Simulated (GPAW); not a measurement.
# LiH (Fm-3m) in GPAW: settings compared

One crystal, LiH, is run at these levels: r2SCAN, PBE, TB-mBJ; tasks: equation of state, band structure, single point.

All numbers are computed with GPAW 26.7.0; they aren't measurements. Logs are shortened: lines on timing, memory, paths and dates and some standing lists are left out, and cuts for length are marked. The log counts tension as positive stress, the text compression.

### 1 The structure

The structure is cubic, space group Fm-3m (No. 225). Conventional cell: a = 4.074 Å, b = 4.074 Å, c = 4.074 Å, α = 90.00°, β = 90.00°, γ = 90.00°. Li (site symmetry m-3m) is surrounded by 6 H at 2.04 Å. Around H (site symmetry m-3m) lie 6 Li at 2.04 Å.

### 2 Equation of state, r2SCAN

File run.py:

```python
from ase import Atoms
from ase.eos import EquationOfState
from ase.io import Trajectory
from ase.units import GPa
from gpaw import GPAW, PW

atoms = Atoms(['Li', 'H'],
              cell=[[0.0, 2.03675, 2.03675],
                    [2.03675, 0.0, 2.03675],
                    [2.03675, 2.03675, 0.0]],
              scaled_positions=[[0.0, 0.0, 0.0],
                                [0.5, 0.5, 0.5]],
              pbc=True)

traj = Trajectory('eos.traj', 'w')
volumes, energies = [], []
for x in [0.94, 0.96, 0.98, 1.0, 1.02, 1.04, 1.06]:
    a = atoms.copy()
    a.set_cell(atoms.cell * x**(1 / 3), scale_atoms=True)
    calc = GPAW(mode=PW(800),
                xc='MGGA_X_R2SCAN+MGGA_C_R2SCAN',
                kpts={'size': (11, 11, 11), 'gamma': True},
                occupations={'name': 'fermi-dirac', 'width': 0.05},
                nbands=8,
                convergence={'density': 1e-05, 'energy': 1e-05},
                maxiter=150,
                txt=f'eos-{x:.2f}.txt')
    a.calc = calc
    energies.append(a.get_potential_energy(force_consistent=True))
    volumes.append(a.get_volume())
    p = -a.get_stress()[:3].mean() / GPa
    calc.write(f'eos-{x:.2f}.gpw')
    traj.write(a)
    print(f'{x:.2f} {volumes[-1]:10.4f} A^3 {energies[-1]:14.6f} eV {p:9.3f} GPa', flush=True)

v0, e0, B = EquationOfState(volumes, energies, eos='birchmurnaghan').fit()
print(f'V0 = {v0:.4f} A^3, E0 = {e0:.6f} eV, B0 = {B / GPa:.2f} GPa')
```

Potentials or basis: GPAW PAW data sets (gpaw-data 1.2.1), pw.

The run is started by

```sh
$ OMP_NUM_THREADS=1 python run.py
```

Standard output:

```text
__  _  _
 | _ |_)|_||  |
 |__||  | ||/\| - 26.7.0

Input parameters:
  mode=PW(ecut=800.0),
  convergence={'density': 1e-05, 'energy': 1e-05},
  kpts=MonkhorstPack(size=(11, 11, 11), gamma=True),
  maxiter=150,
  nbands=8,
  occupations=Occupations(name='fermi-dirac', width=0.05),
  xc=XC(name='MGGA_X_R2SCAN+MGGA_C_R2SCAN')

Diagonalizing LCAO Hamiltonian
Converting LCAO to pw mode

              H

       Li

Atoms  # Å, Bohr magnetons
|   | symbol |        x |        y |        z |    initial magnetic moments |
|---|--------|----------|----------|----------|-----------------------------|
| 0 |     Li | 0.000000 | 0.000000 | 0.000000 | ( 0.0000,  0.0000,  0.0000) |
| 1 |      H | 1.995172 | 1.995172 | 1.995172 | ( 0.0000,  0.0000,  0.0000) |

Unit cell  # Å
| periodic |        x |        y |        z |  lengths |    angles |
|----------|----------|----------|----------|----------|-----------|
|      yes | 0.000000 | 1.995172 | 1.995172 | 2.821599 | 60.000000 |
|      yes | 1.995172 | 0.000000 | 1.995172 | 2.821599 | 60.000000 |
|      yes | 1.995172 | 1.995172 | 0.000000 | 2.821599 | 60.000000 |

Number of symmetries: 48
Symmetry operations  # r_c * U_cc + t_c -> r_c
|    | kind |            matrix            |
|----|------|------------------------------|
|  0 |  σ   |  1, 0, 0,  1, 0,-1,  1,-1, 0 |
|  1 |  C2  |  1, 0, 0,  1,-1, 0,  1, 0,-1 |
|  2 |  E   |  1, 0, 0,  0, 1, 0,  0, 0, 1 |
|  3 |  σ   |  1, 0, 0,  0, 0, 1,  0, 1, 0 |
|  4 |  C4  |  1, 0,-1,  1, 0, 0,  1,-1, 0 |
|  5 |  S6  |  1, 0,-1,  1,-1, 0,  1, 0, 0 |
|  6 |  σ   |  1, 0,-1,  0, 1,-1,  0, 0,-1 |
|  7 |  C3  |  1, 0,-1,  0, 0,-1,  0, 1,-1 |
|  8 |  S6  |  1,-1, 0,  1, 0, 0,  1, 0,-1 |
|  9 |  C4  |  1,-1, 0,  1, 0,-1,  1, 0, 0 |
| 10 |  C3  |  1,-1, 0,  0,-1, 1,  0,-1, 0 |
| 11 |  σ   |  1,-1, 0,  0,-1, 0,  0,-1, 1 |
| 12 |  σ   |  0, 1, 0,  1, 0, 0,  0, 0, 1 |
| 13 |  C4  |  0, 1, 0,  0, 1,-1, -1, 1, 0 |
| 14 |  C3  |  0, 1, 0,  0, 0, 1,  1, 0, 0 |
| 15 |  S6  |  0, 1, 0, -1, 1, 0,  0, 1,-1 |
| 16 |  C2  |  0, 1,-1,  1, 0,-1,  0, 0,-1 |
| 17 |  σ   |  0, 1,-1,  0, 1, 0, -1, 1, 0 |
| 18 |  S4  |  0, 1,-1,  0, 0,-1,  1, 0,-1 |
| 19 |  C4  |  0, 1,-1, -1, 1, 0,  0, 1, 0 |
| 20 |  C3  |  0, 0, 1,  1, 0, 0,  0, 1, 0 |
| 21 |  σ   |  0, 0, 1,  0, 1, 0,  1, 0, 0 |
| 22 |  S6  |  0, 0, 1,  0,-1, 1, -1, 0, 1 |
| 23 |  C4  |  0, 0, 1, -1, 0, 1,  0,-1, 1 |
| 24 |  S4  |  0, 0,-1,  1, 0,-1,  0, 1,-1 |
| 25 |  C3  |  0, 0,-1,  0, 1,-1,  1, 0,-1 |
| 26 |  C2  |  0, 0,-1,  0,-1, 0, -1, 0, 0 |
| 27 |  S6  |  0, 0,-1, -1, 0, 0,  0,-1, 0 |
| 28 |  S4  |  0,-1, 1,  1,-1, 0,  0,-1, 0 |
| 29 |  C4  |  0,-1, 1,  0, 0, 1, -1, 0, 1 |
| 30 |  C2  |  0,-1, 1,  0,-1, 0,  1,-1, 0 |
| 31 |  σ   |  0,-1, 1, -1, 0, 1,  0, 0, 1 |
| 32 |  C3  |  0,-1, 0,  1,-1, 0,  0,-1, 1 |
| 33 |  S6  |  0,-1, 0,  0, 0,-1, -1, 0, 0 |
| 34 |  S4  |  0,-1, 0,  0,-1, 1,  1,-1, 0 |
| 35 |  C2  |  0,-1, 0, -1, 0, 0,  0, 0,-1 |
| 36 |  C2  | -1, 1, 0,  0, 1, 0,  0, 1,-1 |
| 37 |  S6  | -1, 1, 0,  0, 1,-1,  0, 1, 0 |
| 38 |  S4  | -1, 1, 0, -1, 0, 1, -1, 0, 0 |
| 39 |  C3  | -1, 1, 0, -1, 0, 0, -1, 0, 1 |
| 40 |  S6  | -1, 0, 1,  0, 0, 1,  0,-1, 1 |
| 41 |  C2  | -1, 0, 1,  0,-1, 1,  0, 0, 1 |
| 42 |  C3  | -1, 0, 1, -1, 1, 0, -1, 0, 0 |
| 43 |  S4  | -1, 0, 1, -1, 0, 0, -1, 1, 0 |
| 44 |  C2  | -1, 0, 0,  0, 0,-1,  0,-1, 0 |
| 45 |  i   | -1, 0, 0,  0,-1, 0,  0, 0,-1 |
| 46 |  σ   | -1, 0, 0, -1, 1, 0, -1, 0, 1 |
| 47 |  C2  | -1, 0, 0, -1, 0, 1, -1, 1, 0 |

BZ-sampling:
  Number of BZ points: 1331
  Number of IBZ points: 56

  Monkhorst-Pack size: [11, 11, 11]
  Monkhorst-Pack shift: [0, 0, 0]

K-points  # in reciprocal-cell coordinates
|     |                                coordinates |     weight |
|-----|--------------------------------------------|------------|
|   0 | (  0.00000000,   0.00000000,   0.00000000) | 0.00075131 |
|   1 | (  0.09090909,   0.09090909,   0.00000000) | 0.00450789 |
|   2 | (  0.09090909,   0.09090909,   0.09090909) | 0.00601052 |
|   3 | (  0.18181818,   0.09090909,   0.09090909) | 0.00901578 |
|   4 | (  0.18181818,   0.18181818,   0.00000000) | 0.00450789 |
|   5 | (  0.18181818,   0.18181818,   0.09090909) | 0.01803156 |
|   6 | (  0.18181818,   0.18181818,   0.18181818) | 0.00601052 |
|   7 | (  0.27272727,   0.18181818,   0.09090909) | 0.01803156 |
|   8 | (  0.27272727,   0.18181818,   0.18181818) | 0.01803156 |
|   9 | (  0.27272727,   0.27272727,   0.00000000) | 0.00450789 |
| ... |                                            |            |
|  55 | (  0.45454545,   0.45454545,   0.45454545) | 0.00601052 |

Plane wave coefficients: 869
Cutoff: 800.0 eV

Spin-components: 1 (collinear spins)
Bands:           8
Projectors:      6
Spin-degeneracy: 2
Datatype:        complex128

Parallelization:
  kpt:    1
  domain: 1
  band:   1

Density:
  Valence electrons: 2.0
  Components: 1
  Grid points: [20 20 20]
  Charge: 0.0  # |e|

Potential:
  Grid points: [20 20 20]

species:
  Li:
    name:    Lithium
    Z:       3.0
    valence: 1
    core:    2
    charge:  0.0  # [|e|]
    compensation charges:
      type: gauss
      rc: 0.33  # [Å]
      lmax: 2
    cutoffs:
      filter: 1.91  # [Å]
      core: 2.55  # [Å]
    projectors
    | kind |    occ | energy [eV] | rcut [Å] |
    |------|--------|-------------|----------|
    |   2s |  1.000 |      -2.874 |    1.058 |
    |   2p |  0.000 |      -1.090 |    1.058 |
    |    s |        |      24.337 |    1.058 |

    Using partial waves for Li as LCAO basis

  H:
    name:    Hydrogen
    Z:       1.0
    valence: 1
    core:    0
    charge:  0.0  # [|e|]
    compensation charges:
      type: gauss
      rc: 0.15  # [Å]
      lmax: 2
    cutoffs:
      filter: 0.85  # [Å]
      core: 0.53  # [Å]
    projectors
    | kind |    occ | energy [eV] | rcut [Å] |
    |------|--------|-------------|----------|
    |   1s |  1.000 |      -6.494 |    0.476 |
    |    s |        |      20.717 |    0.476 |
    |    p |        |       0.000 |    0.476 |

    Using partial waves for H as LCAO basis

Reference energy: -215.277982  # eV

eigensolver:
  PPCG
  Converge bands: occupied
  niter=2

density mixing:
  MSR1-Mixer
  Pratt-step length: 0.05
  Maximum mixing coefficient: 0.75
  Old densities: 10
  SVD Regularization: 0.005
  Good broyden scale: 1.0
  Trust region scale: 1.0
  Backstep threshold: 4.0
  History deletion threshold: 6.0
  Fourier metric: weight=20.0, sigma=0.015

occupation numbers:
  Fermi-Dirac:
    width: 0.0500  # eV

poisson solver:
  ecut: 6400.0  # eV

xc functional:
  name: MGGA_X_R2SCAN+MGGA_C_R2SCAN with 2 nearest neighbor stencil

convergence criteria:
- Maximum integral of absolute [dens]ity change: 1e-05 electrons / valence electron
- Maximum [total energy] change in last 3 cyles: 1e-05 eV / valence electron
- Maximum integral of absolute [eigenst]ate change: 4e-08 eV^2 / valence electron
maximum number of iterations: 150

SCF iterations
|iter     | |      energy | eigst |  dens |
|---------|-|-------------|-------|-------|
|iter:   1| |   -6.962086 | -0.30 |       |
|iter:   2| |   -6.814765 | -2.05 | -0.53 |
|iter:   3| |   -6.709544 | -2.01 | -0.56 |
|iter:   4| |   -6.701174 | -2.76 | -1.15 |
|iter:   5| |   -6.701735 | -4.41 | -2.11 |
|iter:   6| |   -6.701911 | -4.69 | -2.47 |
|iter:   7| |   -6.701911 | -7.74c| -3.89 |
|iter:   8| |   -6.701911c| -8.14c| -4.34 |
|iter:   9| |   -6.701911c| -8.66c| -5.27c|

Converged in 9 steps
Energy contributions relative to reference atoms: (reference = -215.277982)

Energy contributions:
  Kinetic:           6.197285
  Coulomb:          -6.127762
  Zero:             -0.011157
  External:          0.000000
  Xc:               -6.760277
  Entropy:          -0.000000
  Spinorbit:         0.000000
  ----------------------------
  Free energy:      -6.701911
  Extrapolated:     -6.701911

dipole moment: (-2.285060, -2.285060, -2.285060)  # |e|*Ang

Fermi level: 0.524
Eigenvalues  # (at kpt = [0.000, 0.000, 0.000])
| band index |      eig [eV] | occ [0-2] |
|------------|---------------|-----------|
|          0 |        -5.988 |     2.000 |
|          1 |        17.270 |     0.000 |
|          2 |        18.954 |     0.000 |
|          3 |        18.954 |     0.000 |
|          4 |        18.954 |     0.000 |
|          5 |        23.977 |     0.000 |
|          6 |        23.977 |     0.000 |
|          7 |        23.977 |     0.000 |

Gap: 3.819 eV
Transition (v -> c):
  (s=0, k=49, n=0, [0.45, 0.45, -0.09]) -> (s=0, k=49, n=1, [0.45, 0.45, -0.09])
No difference between direct/indirect transitions

Stress tensor  # eV/Ang^3
|         x |         y |         z |
|-----------|-----------|-----------|
| -0.007951 |  0.000000 | -0.000000 |
|  0.000000 | -0.007951 | -0.000000 |
| -0.000000 | -0.000000 | -0.007951 |

# Writing to eos-0.94.gpw (mode='')
```

stdout:

```text
0.94    15.8844 A^3      -6.701911 eV     1.274 GPa
0.96    16.2224 A^3      -6.703776 eV     0.483 GPa
0.98    16.5603 A^3      -6.704033 eV    -0.248 GPa
1.00    16.8983 A^3      -6.702807 eV    -0.922 GPa
1.02    17.2363 A^3      -6.700218 eV    -1.543 GPa
1.04    17.5742 A^3      -6.696371 eV    -2.115 GPa
1.06    17.9122 A^3      -6.691367 eV    -2.642 GPa
V0 = 16.4468 A^3, E0 = -6.704118 eV, B0 = 35.12 GPa
```

Wall time 1.7 min (1 thread of Arm Neoverse V2, shared host); peak memory 0.2 GiB.

Results:

* Equilibrium volume: 8.22 Å³/atom (rough: see the caveat)
* Bulk modulus: 35 GPa (rough)

Energy against volume, from the lowest point:
| volume (Å³/atom) | energy (meV/atom) |
| --- | --- |
| 7.942 | 1.06 |
| 8.111 | 0.13 |
| 8.280 | 0.00 |
| 8.449 | 0.61 |
| 8.618 | 1.91 |
| 8.787 | 3.83 |
| 8.956 | 6.33 |

Caveat: the data sets keep Ga 3d, Li 1s and Be 1s frozen, and some such compounds lay over 1.5 % in volume off other programs; the PAW data sets were made with another functional, which shifts forces and pressure a little.

(Continued in part 2 of 2.)
